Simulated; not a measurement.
## Equilibrium volume of Si by functional

```xyz
2
Lattice="0.0000 2.7219 2.7219 2.7219 0.0000 2.7219 2.7219 2.7219 0.0000" Properties=species:S:1:pos:R:3 pbc="T T T"
Si    4.0828    4.0828    4.0828
Si    2.7219    2.7219    2.7219
```

Conventional cell: a = 5.444 Å, b = 5.444 Å, c = 5.444 Å, α = 90.00°, β = 90.00°, γ = 90.00°. Si (atom 1) is surrounded by 4 Si at 2.36 Å.

The cell is the one relaxed in the Materials Project (mp-149), not relaxed further here; entries there can be hypothetical.

All-electron LAPW, scalar-relativistic.

Settings: a Γ-centred 10×10×10 k mesh, Fermi–Dirac smearing of 0.02 eV, basis error target 0.5 meV/atom, no spin polarisation.

With r²SCAN, a Birch–Murnaghan fit over five volumes gives V0 = 20.17 Å³/atom, B0 = 96.6 GPa and B0′ = 4.20. At the listed cell (20.16 Å³/atom) the functionals give these pressures:

| functional | P (GPa) |
| --- | --- |
| r²SCAN | 0.03 |
| LDA | -2.17 |
| PBEsol | -0.57 |
| PBE | 1.30 |

Taking the stiffness at this cell, B = B0 + B0′P = 96.7 GPa, to hold for all functionals, estimate each one's zero-pressure volume for this shape.

Murnaghan's form from the cell, V0 = V (1 − B0′P/B)^(−1/B0′), gives LDA 19.74, PBEsol 20.05, PBE 20.45 Å³/atom, against 20.17 for r²SCAN; in length, LDA -0.7 %, PBEsol -0.2 %, PBE +0.5 % from r²SCAN. Each functional's own stiffness differs, by 20 to 30 % at times, and the shifts of volume are uncertain by as much.

A second PBE run at V/V(cell) = 1.04 gives -2.09 GPa. Use both PBE points to improve its estimate.

The mean modulus over that step is −ΔP/Δln V = 87 GPa. A Murnaghan curve with the same B0′ through both points has B0 = 88 GPa and V0 = 20.45 Å³/atom, which confirms the first estimate of 20.45.

Cost: 9 timed runs behind this (inputs of 2 atoms) took 4.7 to 8.1 s of wall time each (median 5.9 s), on one thread (processor not recorded). The program was a development build.
